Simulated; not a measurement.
CsAu (Pm-3m) from a database of computed structures, relaxed with r2SCAN in a PAW code. Space group Pm-3m (No. 221), cubic; conventional cell a = 4.277 Å, 39.11 Å³ an atom. Around Cs lie 8 Au at 3.70 Å; around Au lie 8 Cs at 3.70 Å.

The axes x, y and z are those of this cell:
```yaml
crystal:
  lattice:
    - [4.27667, 0.00000, 0.00000]
    - [0.00000, 4.27667, 0.00000]
    - [0.00000, 0.00000, 4.27667]
  atoms:
    - { symbol: Cs, position: [0.00000, 0.00000, 0.00000] }
    - { symbol: Au, position: [0.50000, 0.50000, 0.50000] }
```

Unstrained: PBE gives an indirect gap of 0.989 eV, from R to X; the least direct gap is 1.610 eV at R. The r2SCAN gap is indirect, 1.320 eV (R to X), below the direct gap of 1.883 eV at R. The HSE06 gap is indirect, 1.183 eV (R to X), below the direct gap of 1.834 eV at R. Meshes: PBE 6×6×6, r2SCAN 6×6×6, HSE06 4×4×4. Strains are changes of length per length. After each strain the atoms were relaxed again with r2SCAN within the symmetry that the strain leaves, so tilts or polar shifts that break it weren't tested; points keep the names that they have in the unstrained zone. Calculated for a static, non-magnetic cell.

Task: Apply isotropic +5.17 % on every length. How far does the gap move, against the unstrained cell?

Result: PBE: the gap goes from 0.989 to 1.196 eV (+0.207 eV). r2SCAN: the gap goes from 1.320 to 1.508 eV (+0.188 eV). HSE06: the gap goes from 1.183 to 1.402 eV (+0.219 eV). The r2SCAN energy rises by 33.8 meV an atom.

Task: Apply uniaxial -2.97 % along z, other directions held. How far does the gap move, against the unstrained cell?

Result: PBE: the gap goes from 0.989 to 0.922 eV (-0.067 eV). r2SCAN: the gap goes from 1.320 to 1.258 eV (-0.062 eV). HSE06: the gap goes from 1.183 to 1.115 eV (-0.068 eV). The r2SCAN energy rises by 2.4 meV an atom.

Task: For epitaxial -4.98 % in the xy plane, how far does the free direction move, and what happens to the gap?

Result: The normal strain at zero normal stress is +4.60 %, 0.92 of the in-plane strain with the sign turned. PBE: the gap goes from 0.989 to 0.736 eV (-0.253 eV); the X points, equivalent before, split by 125 meV, and the conduction bottom lies at those like (0, 0, 1/2). r2SCAN: the gap goes from 1.320 to 1.081 eV (-0.239 eV); the X points, equivalent before, split by 112 meV, and the conduction bottom lies at those like (0, 0, 1/2). HSE06: the gap goes from 1.183 to 0.932 eV (-0.251 eV); the X points, equivalent before, split by 113 meV, and the conduction bottom lies at those like (0, 0, 1/2).

Task: One strain changed the r2SCAN stress by xx -1.07, yy -1.07, zz -0.56 GPa (compression positive) and the gap by +0.073 eV (PBE), +0.063 eV (r2SCAN), +0.080 eV (HSE06). Which kind of strain was it, and roughly how large?

Result: Biaxial +3.98 % in x and y, z held. The pattern of the stress gives the kind; the size needs the stiffness, so it is an estimate.

No spin-orbit coupling is included; it can move band edges with weight on the heavy atoms by tenths of an eV.

The meshes of the hybrids are coarse, so their gaps aren't converged to the digits shown.

Wall time of the runs with 2 atoms in the input: PBE single point (5 runs), 0.81 to 1.6 s each; r2SCAN single point (5 runs), 2.1 to 3.9 s each; HSE06 single point (5 runs), 23 to 25 s each. They ran on 4 threads of Arm Neoverse V1. Launch command: `dft run input.yaml --threads 4 --pin off --max-ram 4608MiB --backend cpu --events-out ev --progress --plain --runs-dir out`. Each time covers all that its run computed. The hosts were shared with other jobs. The program was a development build.
